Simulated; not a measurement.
# TlCl (Pm-3m), two-dimensional strain map

Theory: DFT PBEsol, scalar-relativistic, plane waves, PAW. The runs took a 420 eV cutoff, a Γ-centred 8×8×8 mesh and Gaussian smearing (0.05 eV). Spin–orbit coupling is left out, which can shift energies with elements as heavy as these. No spin polarisation. Energies are free energies at this smearing, counted from the undisturbed cell; pressure is positive in compression.

Reference structure (as given, not relaxed at this level; it stands at -1.3 GPa):

```
CELL_PARAMETERS angstrom
3.83400 0.00000 0.00000
0.00000 3.83400 0.00000
0.00000 0.00000 3.83400
ATOMIC_POSITIONS crystal
Tl 0.00000 0.00000 0.00000
Cl 0.50000 0.50000 0.50000
```

The cell is strained by p along both x and y and by q along z, fractional coordinates fixed. Points are written (p, q).

Energy above the undisturbed cell in meV/atom (a dash: not computed):

| p \ q | -0.030 | -0.015 | 0.000 | 0.015 | 0.030 |
| --- | --- | --- | --- | --- | --- |
| -0.030 | -2.0 | ? | ? | -3.2 | ? |
| -0.015 | -5.7 | -6.1 | -4.8 | -1.8 | 2.9 |
| 0.000 | -3.8 | -2.7 | 0.0 | ? | 10.2 |
| 0.015 | 3.0 | 5.3 | 9.2 | 14.6 | 21.4 |
| 0.030 | 14.2 | 17.5 | 22.4 | 28.6 | 36.1 |

Question: Fill in the withheld energies.

Answer: (-0.030, -0.015): -4.3; (-0.030, 0.000): -4.7; (-0.030, 0.030): 0.1; (0.000, 0.015): 4.3.

Timing: 25 of the runs behind this (PBEsol single point; inputs of 2 atoms) took 1.3 to 3 s of wall time each (median 2.5 s), on one thread (processor not recorded). The program was a development build.
